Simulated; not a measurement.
AlP (started from an entry of an open crystallographic database) at its r2SCAN geometry: many-body runs on a coarse mesh, with settings drawn wide and some wrong on purpose. No gap below is converged. Calculated for a static, non-magnetic cell.

The first input:
```yaml
crystal:
  lattice:
    - [0.0, 2.7392607946, 2.7392607946]
    - [2.7392607946, 0.0, 2.7392607946]
    - [2.7392607946, 2.7392607946, 0.0]
  atoms:
    - { symbol: Al, position: [0.0, 0.0, 0.0] }
    - { symbol: P, position: [0.25, 0.25, 0.25] }
kpoints:
  mp_grid: { grid: [4, 4, 4] }
hamiltonian:
  xc: lda
scf:
  occupations: { method: fixed }
gw:
  n_empty_bands: 60
  ecut_chi: 80
  qp_bands: [v1, c1]
  qp_kpoints: band_edges
  screening: { model: godby_needs }
```

Task: How does it end?

Result: It runs. The LDA gap over the mesh, 1.43 eV, becomes 2.06 eV, with 64 bands summed and 59 plane waves in the screening.
```
--- G₀W₀: ω_p = 16.3809 eV, 64 q-points, 60 empty bands' worth ---
    ik  band        ε_KS         Σx   Σc(E_QP)       V_xc       Z   E_QP_lin       E_QP  E_QP is
     0     4      4.8091   -15.9952     1.7661   -13.9756  0.7661     4.5551     4.5556  root
     0     5      7.8147    -8.5321    -4.2596   -13.5106  0.7787     8.5382     8.5336  root
     1     4      4.3650   -15.8888     1.8687   -13.7415  0.7645     4.0858     4.0863  root
     1     5      7.9234    -7.2621    -4.1689   -12.0826  0.7808     8.5788     8.5751  root
     2     4      4.0450   -15.9763     2.0049   -13.6656  0.7626     3.7385     3.7393  root
     2     5      7.4091    -7.3536    -4.0233   -12.0110  0.7831     8.0465     8.0432  root
     4     4      3.2583   -15.6788     2.2141   -13.1042  0.7586     2.8966     2.8978  root
     4     5      7.4481    -5.6493    -3.9958   -10.1255  0.7873     7.9304     7.9284  root
     6     4      2.7043   -15.6893     2.4320   -12.8540  0.7537     2.2992     2.3010  root
     6     5      6.2401    -5.2035    -3.7501    -9.3276  0.7924     6.6151     6.6141  root
```
The points are ik 0 = (0, 0, 0) (Γ), ik 1 = (0, 0, 1/4), ik 2 = (0, 0, -1/2), ik 4 = (0, 1/4, -1/2), ik 6 = (0, -1/2, -1/2); band 4 is the last filled one.

Task: And with these blocks in place of the first input's?
```yaml
gw:
  n_empty_bands: 100000
  ecut_chi: 80
  qp_bands: [v1, c1]
  qp_kpoints: band_edges
  screening: { model: contour_deformation }
```

Result: It is rejected at once.
```
Error: inconsistent input (gw.n_empty_bands, basis.ecutwfc): the count of 100004 bands up to the last of gw.n_empty_bands exceeds the smallest per-k basis n_pw = 790 of the GW NSCF pass (the SCF k-mesh) (at k = [0.000000, -0.500000, -0.500000] in reciprocal lattice vectors) — raise basis.ecutwfc, or ask for fewer bands where the run can do with them
```

Task: And with these blocks in place of the first input's?
```yaml
hamiltonian:
  xc: hse06
gw:
  n_empty_bands: 8
  ecut_chi: 80
  qp_bands: [v1, c1]
  qp_kpoints: band_edges
  screening: { model: contour_deformation }
```

Result: It runs. The HSE06 gap over the mesh, 2.29 eV, becomes 2.44 eV, with 12 bands summed and 59 plane waves in the screening.
```
--- G₀W₀: contour deformation, 5 samples at zero and on the imaginary axis and 2 off it, 64 q-points, 8 empty bands' worth ---
    ik  band        ε_KS         Σx   Σc(E_QP)       V_xc       Z   E_QP_lin       E_QP  E_QP is
     0     4      4.4902   -16.0345     2.4512   -14.2492  0.7990     5.1524     5.1561  root
     0     5      8.6750    -8.1530    -3.2449   -12.4379  0.8120     9.7266     9.7150  root
     1     4      4.0159   -15.9452     2.5119   -14.0646  0.7958     4.6438     4.6473  root
     1     5      8.6821    -6.9975    -3.0714   -11.1567  0.8151     9.7822     9.7699  root
     2     4      3.6597   -16.0145     2.6056   -14.0167  0.7926     4.2640     4.2675  root
     2     5      8.1364    -7.1074    -2.9652   -11.1466  0.8179     9.2214     9.2104  root
     4     4      2.8144   -15.7380     2.7366   -13.5456  0.7857     3.3554     3.3586  root
     4     5      8.0780    -5.4573    -2.9474    -9.3655  0.8203     9.0476     9.0387  root
     6     4      2.2020   -15.7338     2.8899   -13.3509  0.7788     2.7059     2.7090  root
     6     5      6.7826    -5.0352    -2.8377    -8.6876  0.8237     7.6030     7.5974  root
```
The points are ik 0 = (0, 0, 0) (Γ), ik 1 = (0, 0, 1/4), ik 2 = (0, 0, -1/2), ik 4 = (0, 1/4, -1/2), ik 6 = (0, -1/2, -1/2); band 4 is the last filled one.

Task: And with these blocks in place of the first input's?
```yaml
hamiltonian:
  xc: pbe
gw:
  n_empty_bands: 30
  ecut_chi: 40
  qp_bands: [v1, c1]
  qp_kpoints: band_edges
  screening: { model: contour_deformation }
```

Result: It runs. The PBE gap over the mesh, 1.58 eV, becomes 1.92 eV, with 34 bands summed and 15 plane waves in the screening.
```
--- G₀W₀: contour deformation, 6 samples at zero and on the imaginary axis and 2 off it, 64 q-points, 30 empty bands' worth ---
    ik  band        ε_KS         Σx   Σc(E_QP)       V_xc       Z   E_QP_lin       E_QP  E_QP is
     0     4      4.9857   -16.0053     2.1340   -13.8012  0.7711     4.9155     4.9156  root
     0     5      8.2006    -8.4224    -4.0099   -13.1039  0.7811     8.8777     8.8722  root
     1     4      4.5458   -15.9046     2.2215   -13.5681  0.7678     4.4306     4.4308  root
     1     5      8.2592    -7.1931    -3.9098   -11.7355  0.7817     8.8966     8.8917  root
     2     4      4.2267   -15.9897     2.3485   -13.4905  0.7647     4.0758     4.0761  root
     2     5      7.7492    -7.2835    -3.7678   -11.6623  0.7851     8.3645     8.3603  root
     4     4      3.4491   -15.7021     2.5310   -12.9317  0.7572     3.2090     3.2097  root
     4     5      7.7631    -5.6205    -3.7718    -9.8206  0.7867     8.1935     8.1914  root
     6     4      2.8986   -15.7124     2.7360   -12.6801  0.7501     2.6009     2.6023  root
     6     5      6.5633    -5.1710    -3.5643    -9.0096  0.7922     6.8383     6.8376  root
```
The points are ik 0 = (0, 0, 0) (Γ), ik 1 = (0, 0, 1/4), ik 2 = (0, 0, -1/2), ik 4 = (0, 1/4, -1/2), ik 6 = (0, -1/2, -1/2); band 4 is the last filled one.
